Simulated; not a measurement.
## Ni: the effect of functional

Ni:

```
CELL_PARAMETERS angstrom
0.00000 1.74908 1.74908
1.74908 0.00000 1.74908
1.74908 1.74908 0.00000
ATOMIC_POSITIONS crystal
Ni 0.00000 0.00000 0.00000
```

The cell isn't the ideal one: volume scaled by 1.02.

Alike in all runs:

- Program: an electronic-structure code
- Task: single point
- Potentials or basis: all-electron LAPW, scalar-relativistic
- Cutoff: 315 eV (chosen from the basis error)
- Basis error allowed: 0.001 eV/atom
- k mesh: 13 × 13 × 13
- Occupations: fermi-dirac, width 0.05 eV
- Spin: collinear spin, ferromagnetic start
- Starting moments: [1.0] μB

```csv
functional,pressure (GPa),moment (μB)
LDA,?,?
PBEsol,-6.6,0.63
r2SCAN,-3.7,0.74
```

Q: What does the run with functional LDA give?

A: Pressure -14.2 GPa; moment 0.62 μB.

Wall-clock times: LDA single point, 8.3 s; PBEsol single point, 9 s; r2SCAN single point, 22 s. They ran on 2 threads of Arm Neoverse V1. This isn't a like-for-like benchmark. The hosts were shared with other jobs. The program was a development build.
